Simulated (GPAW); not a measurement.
# SiC (Moissanite) (P6_3mc) in GPAW: relaxation of cell and atoms with r4SCAN

Aim: the relaxation of cell and atoms of SiC (Moissanite) with r4SCAN.

All numbers are computed with GPAW 26.7.0; they aren't measurements. Logs are shortened: lines on timing, memory, paths and dates and some standing lists are left out, and cuts for length are marked. The log counts tension as positive stress, the text compression.

## 1. The structure

The structure is hexagonal, space group P6_3mc (No. 186). The conventional cell has a = 3.076 Å, b = 3.076 Å, c = 5.048 Å, α = 90.00°, β = 90.00°, γ = 120.00°. Si (site symmetry 3m) is surrounded by 4 C at 1.87 to 1.94 Å. C (site symmetry 3m) is surrounded by 4 Si at 1.87 to 1.94 Å.

## 2. Relaxation of cell and atoms, r4SCAN

Contents of run.py:

```python
from ase.filters import FrechetCellFilter
from ase.io import read, write
from ase.optimize import BFGS
from gpaw import GPAW, PW

atoms = read('SiC.xyz')

calc = GPAW(mode=PW(800),
            xc='MGGA_X_R4SCAN+MGGA_C_R2SCAN',
            kpts={'size': (7, 7, 4), 'gamma': True},
            occupations={'name': 'fermi-dirac', 'width': 0.05},
            nbands=18,
            convergence={'density': 1e-06, 'energy': 1e-06, 'eigenstates': 1e-10},
            maxiter=150,
            txt='gpaw.txt')
atoms.calc = calc
opt = BFGS(FrechetCellFilter(atoms), trajectory='relax.traj', logfile='-')
done = opt.run(fmax=0.02, steps=100)
calc.write('gs.gpw')
write('result.traj', atoms)
print('Converged:', done)
print('Cell:', atoms.cell.cellpar().round(4))
print('Volume:', round(atoms.get_volume(), 4))
print(atoms.get_scaled_positions().round(5))
```

Contents of SiC.xyz:

```xyz
4
Lattice="3.0760000000 0.0000000000 0.0000000000 -1.5380000000 2.6638941420 0.0000000000 0.0000000000 0.0000000000 5.0480000000" Properties=species:S:1:pos:R:3 pbc="T T T"
Si     1.5380000002      0.8879647139      2.5240000000
Si    -0.0000000002      1.7759294281      0.0000000000
C      1.5380000002      0.8879647139      4.4674800000
C     -0.0000000002      1.7759294281      1.9434800000
```

Potentials or basis: GPAW PAW data sets (gpaw-data 1.2.1), pw.

Launch:

```
> OMP_NUM_THREADS=1 python run.py
```

gpaw.txt:

```text
__  _  _
 | _ |_)|_||  |
 |__||  | ||/\| - 26.7.0

Input parameters:
  mode=PW(ecut=800.0),
  convergence={'density': 1e-06, 'energy': 1e-06, 'eigenstates': 1e-10},
  kpts=MonkhorstPack(size=(7, 7, 4), gamma=True),
  maxiter=150,
  nbands=18,
  occupations=Occupations(name='fermi-dirac', width=0.05),
  xc=XC(name='MGGA_X_R4SCAN+MGGA_C_R2SCAN')

Diagonalizing LCAO Hamiltonian
Converting LCAO to pw mode

           C

           Si
        C

        Si

Atoms  # Å, Bohr magnetons
|   | symbol |         x |        y |        z |    initial magnetic moments |
|---|--------|-----------|----------|----------|-----------------------------|
| 0 |     Si |  1.538000 | 0.887965 | 2.524000 | ( 0.0000,  0.0000,  0.0000) |
| 1 |     Si | -0.000000 | 1.775929 | 0.000000 | ( 0.0000,  0.0000,  0.0000) |
| 2 |      C |  1.538000 | 0.887965 | 4.467480 | ( 0.0000,  0.0000,  0.0000) |
| 3 |      C | -0.000000 | 1.775929 | 1.943480 | ( 0.0000,  0.0000,  0.0000) |

Unit cell  # Å
| periodic |         x |        y |        z |  lengths |     angles |
|----------|-----------|----------|----------|----------|------------|
|      yes |  3.076000 | 0.000000 | 0.000000 | 3.076000 |  90.000000 |
|      yes | -1.538000 | 2.663894 | 0.000000 | 3.076000 |  90.000000 |
|      yes |  0.000000 | 0.000000 | 5.048000 | 5.048000 | 120.000000 |

Number of symmetries: 6
Symmetry operations  # r_c * U_cc + t_c -> r_c
|   | kind |            matrix            |
|---|------|------------------------------|
| 0 |  σ   |  1, 1, 0,  0,-1, 0,  0, 0, 1 |
| 1 |  E   |  1, 0, 0,  0, 1, 0,  0, 0, 1 |
| 2 |  C3  |  0, 1, 0, -1,-1, 0,  0, 0, 1 |
| 3 |  σ   |  0,-1, 0, -1, 0, 0,  0, 0, 1 |
| 4 |  σ   | -1, 0, 0,  1, 1, 0,  0, 0, 1 |
| 5 |  C3  | -1,-1, 0,  1, 0, 0,  0, 0, 1 |
[... 188 lines left out ...]
Gap: 2.960 eV
Transition (v -> c):
  (s=0, k=0, n=7, [0.00, 0.00, 0.00]) -> (s=0, k=22, n=8, [0.43, 0.29, 0.00])
Direct/indirect transitions are different
Direct gap: 4.640 eV
Transition at: (s=0, k=19, n=7, [0.43, 0.00, 0.00])

Stress tensor  # eV/Ang^3
|         x |         y |        z |
|-----------|-----------|----------|
| -0.017381 |  0.000000 | 0.000000 |
|  0.000000 | -0.017381 | 0.000000 |
|  0.000000 |  0.000000 | 0.009334 |

Forces  # eV/Ang
|        x |       y |        z |
|----------|---------|----------|
|  0.00000 | 0.00000 |  0.82347 |  # Si   0
| -0.00000 | 0.00000 |  0.82360 |  # Si   1
| -0.00000 | 0.00000 | -0.71428 |  # C    2
| -0.00000 | 0.00000 | -0.71392 |  # C    3

Interpolating wave functions to new cell

           C

           Si
        C

        Si

Atoms  # Å, Bohr magnetons
|   | symbol |         x |        y |        z |    initial magnetic moments |
|---|--------|-----------|----------|----------|-----------------------------|
| 0 |     Si |  1.538988 | 0.888535 | 2.534890 | ( 0.0000,  0.0000,  0.0000) |
| 1 |     Si | -0.000000 | 1.777070 | 0.011762 | ( 0.0000,  0.0000,  0.0000) |
| 2 |      C |  1.538988 | 0.888535 | 4.455740 | ( 0.0000,  0.0000,  0.0000) |
| 3 |      C | -0.000000 | 1.777070 | 1.932615 | ( 0.0000,  0.0000,  0.0000) |

Unit cell  # Å
| periodic |         x |         y |        z |  lengths |     angles |
|----------|-----------|-----------|----------|----------|------------|
|      yes |  3.077975 | -0.000000 | 0.000000 | 3.077975 |  90.000000 |
|      yes | -1.538988 |  2.665605 | 0.000000 | 3.077975 |  90.000000 |
|      yes |  0.000000 |  0.000000 | 5.046260 | 5.046260 | 120.000000 |

Number of symmetries: 6
Symmetry operations  # r_c * U_cc + t_c -> r_c
|   | kind |            matrix            |
|---|------|------------------------------|
| 0 |  σ   |  1, 1, 0,  0,-1, 0,  0, 0, 1 |
| 1 |  E   |  1, 0, 0,  0, 1, 0,  0, 0, 1 |
| 2 |  C3  |  0, 1, 0, -1,-1, 0,  0, 0, 1 |
| 3 |  σ   |  0,-1, 0, -1, 0, 0,  0, 0, 1 |
| 4 |  σ   | -1, 0, 0,  1, 1, 0,  0, 0, 1 |
| 5 |  C3  | -1,-1, 0,  1, 0, 0,  0, 0, 1 |
[... 198 lines left out ...]
Stress tensor  # eV/Ang^3
|         x |         y |         z |
|-----------|-----------|-----------|
| -0.009415 | -0.000000 | -0.000000 |
| -0.000000 | -0.009415 |  0.000000 |
| -0.000000 |  0.000000 |  0.001566 |

Forces  # eV/Ang
|        x |       y |        z |
|----------|---------|----------|
|  0.00000 | 0.00000 |  0.47121 |  # Si   0
| -0.00000 | 0.00000 |  0.47119 |  # Si   1
| -0.00000 | 0.00000 | -0.39048 |  # C    2
|  0.00000 | 0.00000 | -0.38995 |  # C    3

Interpolating wave functions to new cell

           C

           Si
        C
[... 219 lines left out ...]
Gap: 2.931 eV
Transition (v -> c):
  (s=0, k=0, n=7, [0.00, 0.00, 0.00]) -> (s=0, k=22, n=8, [0.43, 0.29, 0.00])
Direct/indirect transitions are different
Direct gap: 4.494 eV
Transition at: (s=0, k=19, n=7, [0.43, 0.00, 0.00])

Stress tensor  # eV/Ang^3
|        x |         y |         z |
|----------|-----------|-----------|
| 0.000211 |  0.000000 |  0.000000 |
| 0.000000 |  0.000211 | -0.000000 |
| 0.000000 | -0.000000 | -0.009819 |

Forces  # eV/Ang
|        x |        y |        z |
|----------|----------|----------|
|  0.00000 |  0.00000 | -0.03079 |  # Si   0
| -0.00000 |  0.00000 | -0.03089 |  # Si   1
| -0.00000 |  0.00000 |  0.09499 |  # C    2
| -0.00000 | -0.00000 |  0.09520 |  # C    3
[... 232 lines left out ...]
Stress tensor  # eV/Ang^3
|         x |         y |         z |
|-----------|-----------|-----------|
| -0.000676 |  0.000000 |  0.000000 |
|  0.000000 | -0.000676 |  0.000000 |
|  0.000000 |  0.000000 | -0.007149 |

Forces  # eV/Ang
|        x |        y |       z |
|----------|----------|---------|
| -0.00000 |  0.00000 | 0.03343 |  # Si   0
|  0.00000 | -0.00000 | 0.03340 |  # Si   1
|  0.00000 |  0.00000 | 0.03109 |  # C    2
|  0.00000 | -0.00000 | 0.03123 |  # C    3

Interpolating wave functions to new cell

           C

           Si
        C

        Si

Atoms  # Å, Bohr magnetons
|   | symbol |         x |        y |        z |    initial magnetic moments |
|---|--------|-----------|----------|----------|-----------------------------|
| 0 |     Si |  1.540161 | 0.889213 | 2.550898 | ( 0.0000,  0.0000,  0.0000) |
| 1 |     Si | -0.000000 | 1.778425 | 0.026157 | ( 0.0000,  0.0000,  0.0000) |
| 2 |      C |  1.540161 | 0.889213 | 4.448890 | ( 0.0000,  0.0000,  0.0000) |
| 3 |      C | -0.000000 | 1.778425 | 1.924176 | ( 0.0000,  0.0000,  0.0000) |

Unit cell  # Å
| periodic |         x |         y |        z |  lengths |     angles |
|----------|-----------|-----------|----------|----------|------------|
|      yes |  3.080323 | -0.000000 | 0.000000 | 3.080323 |  90.000000 |
|      yes | -1.540161 |  2.667638 | 0.000000 | 3.080323 |  90.000000 |
|      yes |  0.000000 |  0.000000 | 5.049481 | 5.049481 | 120.000000 |

Number of symmetries: 6
Symmetry operations  # r_c * U_cc + t_c -> r_c
|   | kind |            matrix            |
|---|------|------------------------------|
| 0 |  σ   |  1, 1, 0,  0,-1, 0,  0, 0, 1 |
| 1 |  E   |  1, 0, 0,  0, 1, 0,  0, 0, 1 |
| 2 |  C3  |  0, 1, 0, -1,-1, 0,  0, 0, 1 |
| 3 |  σ   |  0,-1, 0, -1, 0, 0,  0, 0, 1 |
| 4 |  σ   | -1, 0, 0,  1, 1, 0,  0, 0, 1 |
| 5 |  C3  | -1,-1, 0,  1, 0, 0,  0, 0, 1 |
[... 197 lines left out ...]
Stress tensor  # eV/Ang^3
|         x |         y |         z |
|-----------|-----------|-----------|
| -0.000636 | -0.000000 |  0.000000 |
|  0.000000 | -0.000636 |  0.000000 |
|  0.000000 |  0.000000 | -0.005211 |

Forces  # eV/Ang
|        x |        y |       z |
|----------|----------|---------|
|  0.00000 | -0.00000 | 0.04814 |  # Si   0
| -0.00000 |  0.00000 | 0.04814 |  # Si   1
| -0.00000 |  0.00000 | 0.01589 |  # C    2
| -0.00000 |  0.00000 | 0.01593 |  # C    3

Interpolating wave functions to new cell

           C

           Si
        C
[... 466 lines left out ...]
Gap: 2.947 eV
Transition (v -> c):
  (s=0, k=0, n=7, [0.00, 0.00, 0.00]) -> (s=0, k=22, n=8, [0.43, 0.29, 0.00])
Direct/indirect transitions are different
Direct gap: 4.522 eV
Transition at: (s=0, k=19, n=7, [0.43, 0.00, 0.00])

Stress tensor  # eV/Ang^3
|        x |         y |         z |
|----------|-----------|-----------|
| 0.000820 |  0.000000 |  0.000000 |
| 0.000000 |  0.000820 | -0.000000 |
| 0.000000 | -0.000000 |  0.004511 |

Forces  # eV/Ang
|        x |        y |       z |
|----------|----------|---------|
| -0.00000 |  0.00000 | 0.04175 |  # Si   0
| -0.00000 | -0.00000 | 0.04180 |  # Si   1
|  0.00000 |  0.00000 | 0.01027 |  # C    2
|  0.00000 |  0.00000 | 0.00997 |  # C    3

Interpolating wave functions to new cell

           C

           Si
        C

        Si

Atoms  # Å, Bohr magnetons
|   | symbol |         x |        y |        z |    initial magnetic moments |
|---|--------|-----------|----------|----------|-----------------------------|
| 0 |     Si |  1.540530 | 0.889425 | 2.567759 | ( 0.0000,  0.0000,  0.0000) |
| 1 |     Si | -0.000000 | 1.778851 | 0.035123 | ( 0.0000,  0.0000,  0.0000) |
| 2 |      C |  1.540530 | 0.889425 | 4.469655 | ( 0.0000,  0.0000,  0.0000) |
| 3 |      C | -0.000000 | 1.778851 | 1.937064 | ( 0.0000,  0.0000,  0.0000) |

Unit cell  # Å
| periodic |         x |         y |        z |  lengths |     angles |
|----------|-----------|-----------|----------|----------|------------|
|      yes |  3.081060 | -0.000000 | 0.000000 | 3.081060 |  90.000000 |
|      yes | -1.540530 |  2.668276 | 0.000000 | 3.081060 |  90.000000 |
|      yes |  0.000000 | -0.000000 | 5.065260 | 5.065260 | 120.000000 |

Number of symmetries: 6
Symmetry operations  # r_c * U_cc + t_c -> r_c
|   | kind |            matrix            |
|---|------|------------------------------|
| 0 |  σ   |  1, 1, 0,  0,-1, 0,  0, 0, 1 |
| 1 |  E   |  1, 0, 0,  0, 1, 0,  0, 0, 1 |
| 2 |  C3  |  0, 1, 0, -1,-1, 0,  0, 0, 1 |
| 3 |  σ   |  0,-1, 0, -1, 0, 0,  0, 0, 1 |
| 4 |  σ   | -1, 0, 0,  1, 1, 0,  0, 0, 1 |
| 5 |  C3  | -1,-1, 0,  1, 0, 0,  0, 0, 1 |
[... 197 lines left out ...]
Stress tensor  # eV/Ang^3
|         x |         y |         z |
|-----------|-----------|-----------|
|  0.001080 | -0.000000 |  0.000000 |
| -0.000000 |  0.001080 | -0.000000 |
|  0.000000 | -0.000000 |  0.005249 |

Forces  # eV/Ang
|        x |        y |       z |
|----------|----------|---------|
|  0.00000 |  0.00000 | 0.01556 |  # Si   0
| -0.00000 | -0.00000 | 0.01559 |  # Si   1
|  0.00000 |  0.00000 | 0.02843 |  # C    2
|  0.00000 |  0.00000 | 0.02822 |  # C    3

Interpolating wave functions to new cell

           C

           Si
        C
[... 218 lines left out ...]
Gap: 2.931 eV
Transition (v -> c):
  (s=0, k=0, n=7, [0.00, 0.00, 0.00]) -> (s=0, k=22, n=8, [0.43, 0.29, 0.00])
Direct/indirect transitions are different
Direct gap: 4.520 eV
Transition at: (s=0, k=19, n=7, [0.43, 0.00, 0.00])

Stress tensor  # eV/Ang^3
|         x |        y |         z |
|-----------|----------|-----------|
|  0.000906 | 0.000000 | -0.000000 |
|  0.000000 | 0.000906 |  0.000000 |
| -0.000000 | 0.000000 |  0.004880 |

Forces  # eV/Ang
|        x |        y |        z |
|----------|----------|----------|
| -0.00000 |  0.00000 | -0.01173 |  # Si   0
|  0.00000 |  0.00000 | -0.01176 |  # Si   1
| -0.00000 | -0.00000 |  0.04475 |  # C    2
|  0.00000 |  0.00000 |  0.04473 |  # C    3
[... 225 lines left out ...]
Gap: 2.930 eV
Transition (v -> c):
  (s=0, k=0, n=7, [0.00, 0.00, 0.00]) -> (s=0, k=22, n=8, [0.43, 0.29, 0.00])
Direct/indirect transitions are different
Direct gap: 4.518 eV
Transition at: (s=0, k=19, n=7, [0.43, 0.00, 0.00])

Stress tensor  # eV/Ang^3
|         x |         y |        z |
|-----------|-----------|----------|
| -0.000004 |  0.000000 | 0.000000 |
|  0.000000 | -0.000004 | 0.000000 |
|  0.000000 |  0.000000 | 0.003295 |

Forces  # eV/Ang
|        x |        y |        z |
|----------|----------|----------|
|  0.00000 |  0.00000 | -0.03819 |  # Si   0
| -0.00000 |  0.00000 | -0.03830 |  # Si   1
|  0.00000 | -0.00000 |  0.05514 |  # C    2
| -0.00000 | -0.00000 |  0.05537 |  # C    3
[... 478 lines left out ...]
Stress tensor  # eV/Ang^3
|         x |         y |         z |
|-----------|-----------|-----------|
| -0.002376 | -0.000000 |  0.000000 |
| -0.000000 | -0.002376 | -0.000000 |
|  0.000000 | -0.000000 |  0.000135 |

Forces  # eV/Ang
|        x |       y |        z |
|----------|---------|----------|
|  0.00000 | 0.00000 | -0.01824 |  # Si   0
|  0.00000 | 0.00000 | -0.01832 |  # Si   1
|  0.00000 | 0.00000 |  0.01448 |  # C    2
| -0.00000 | 0.00000 |  0.01467 |  # C    3

Interpolating wave functions to new cell

           C

           Si
        C
[... 225 lines left out ...]
Stress tensor  # eV/Ang^3
|         x |         y |         z |
|-----------|-----------|-----------|
| -0.002159 | -0.000000 |  0.000000 |
| -0.000000 | -0.002159 | -0.000000 |
|  0.000000 | -0.000000 |  0.000066 |

Forces  # eV/Ang
|       x |       y |        z |
|---------|---------|----------|
| 0.00000 | 0.00000 | -0.00139 |  # Si   0
| 0.00000 | 0.00000 | -0.00146 |  # Si   1
| 0.00000 | 0.00000 |  0.00127 |  # C    2
| 0.00000 | 0.00000 |  0.00140 |  # C    3

Interpolating wave functions to new cell

           C

           Si
        C
[... 233 lines left out ...]
Forces  # eV/Ang
|        x |        y |        z |
|----------|----------|----------|
| -0.00000 |  0.00000 |  0.00843 |  # Si   0
|  0.00000 |  0.00000 |  0.00850 |  # Si   1
|  0.00000 | -0.00000 | -0.00577 |  # C    2
|  0.00000 |  0.00000 | -0.00583 |  # C    3

# Writing to gs.gpw (mode='')
```

Run time: 14 min. Hardware: 1 thread of Intel Xeon 6975P-C (Granite Rapids), shared host; peak memory 0.75 GiB.

What came out:

```yaml
Free_energy: -38.7832 eV
Relaxed_volume: 10.39 Å³/atom
Relaxed_cell: a = 3.081 Å, b = 3.081 Å, c = 5.058 Å, α = 90.00°, β = 90.00°, γ = 120.00°
Space_group_after_relaxing_to_0.05_Å: P6_3mc (No. 186)
Energy_gained_by_relaxing: 10.3 meV/atom
Ionic_steps: 14
Pressure_after_relaxing: 0.2 GPa
Largest_force_after_relaxing: 0.008 eV/Å
Band_gap_on_the_k_mesh: 2.97 eV, indirect (least direct gap 4.52 eV)
```

Forces on the atoms (eV/Å):
```
Si   0.000  0.000  0.008
Si   0.000  0.000  0.008
C    0.000  0.000 -0.006
C    0.000  0.000 -0.006
```

The path:
```csv
step,energy change (eV),largest force (eV/Å),pressure (GPa),volume (Å³)
1,0.0000,0.8236,1.36,41.36
2,-0.0275,0.4712,0.92,41.40
3,-0.0388,0.0952,0.50,41.46
4,-0.0392,0.0334,0.45,41.47
5,-0.0394,0.0481,0.35,41.49
6,-0.0402,0.0612,-0.14,41.59
7,-0.0404,0.0418,-0.33,41.63
8,-0.0406,0.0284,-0.40,41.64
9,-0.0407,0.0447,-0.36,41.64
10,-0.0410,0.0554,-0.18,41.62
11,-0.0412,0.0441,0.09,41.58
12,-0.0413,0.0183,0.25,41.55
13,-0.0413,0.0015,0.23,41.56
14,-0.0414,0.0085,0.15,41.57
```

Final structure:
```cif
data_structure
_symmetry_space_group_name_H-M 'P 1'
_symmetry_Int_Tables_number 1
_cell_length_a 3.0806
_cell_length_b 3.0806
_cell_length_c 5.0581
_cell_angle_alpha 90.000
_cell_angle_beta 90.000
_cell_angle_gamma 120.000
_cell_volume 41.57
loop_
_atom_site_label
_atom_site_type_symbol
_atom_site_fract_x
_atom_site_fract_y
_atom_site_fract_z
_atom_site_occupancy
Si1 Si 0.66667 0.33333 0.50949 1
Si2 Si 0.33333 0.66667 0.00949 1
C1 C 0.66667 0.33333 0.88571 1
C2 C 0.33333 0.66667 0.38571 1
```

Levels at points of the mesh, in eV from the valence-band top:
```tsv
k point	band 4	band 5	band 6	band 7	band 8	band 9	band 10	band 11	band 12	band 13
(0.00, 0.00, 0.00)	-1.40	-1.40	-0.10	0.00	0.00	5.32	6.68	7.12	7.13	8.25
(0.00, 0.00, 0.50)	-4.62	-0.76	-0.76	-0.76	-0.76	6.43	6.43	7.84	7.84	7.84
```

Caveat: the real-space grid changes only in steps as the cell moves; the PAW data sets were made with another functional, which shifts forces and pressure a little; an odd mesh through Γ misses points on the zone boundary, where band edges often lie.
